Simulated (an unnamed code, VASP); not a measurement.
## Two plane-wave programs on Al2O3

```
CELL_PARAMETERS angstrom
2.39880 1.38495 4.46271
-2.39880 1.38495 4.46271
0.00000 -2.76990 4.46271
ATOMIC_POSITIONS crystal
Al 0.69320 0.69320 0.69320
Al 0.30680 0.30680 0.30680
Al 0.50000 0.50000 0.50000
Al 0.00000 0.00000 0.00000
O 0.10797 0.39604 0.72036
O 0.27964 0.89203 0.60396
O 0.60396 0.27964 0.89203
O 0.39604 0.72036 0.10797
O 0.72036 0.10797 0.39604
O 0.89203 0.60396 0.27964
```

Measurements of this composition are mostly on another form, of space group No. 167.

Alike in both runs: task relaxation of cell and atoms; functional PBE; k mesh 7 × 7 × 7; occupations fermi-dirac, width 0.05 eV; no spin polarisation.

```csv
,VASP,unnamed code
version,VASP 6.6.1,unnamed code
potentials or method,"VASP PAW PBE potentials, release 64 (Al_GW, O_GW)",unnamed-code PAW
plane-wave cutoff (eV),680,420
valence electrons in the cell,48,48
```

|  | VASP | unnamed code | unnamed code less VASP |
| --- | --- | --- | --- |
| gap on the k mesh at the Fermi level, each at its own relaxed structure (eV) | 5.71 | 5.66 | -0.047 |
| relaxed volume (Å³/atom) | 9.17 | 9.21 | +0.038 |
| relaxed cell length with the largest relative difference (Å) | 5.311 | 5.320 | +0.0088 |
| energy change over the relaxation (meV/atom) | -6 | -8 | -1.7 |

Caveats: an odd mesh through Γ misses points on the zone boundary, where band edges often lie (VASP); odd divisions of the mesh miss points on the zone boundary, where band edges often lie, so the gap on the mesh can be too wide (unnamed code); the plane-wave basis is chosen anew once the cell has moved, so the energies of steps on either side of that aren't comparable (unnamed code); the pressure holds a Pulay correction of +0.8 GPa for the finite cutoff (unnamed code). PBE gaps usually lie below the measured ones, often by a third to a half.

Time and hardware:

- unnamed code: 25 s of wall time on 4 threads of an Arm Neoverse V1, started by `dft run input.yaml --threads 4 --pin off --max-ram 11264MiB --backend cpu --events-out ev --progress --plain --runs-dir out`.

Each run was timed once on a shared host, so it is rough. The unnamed code's time covers its whole relaxation, of 8 steps. The unnamed code was a development build.
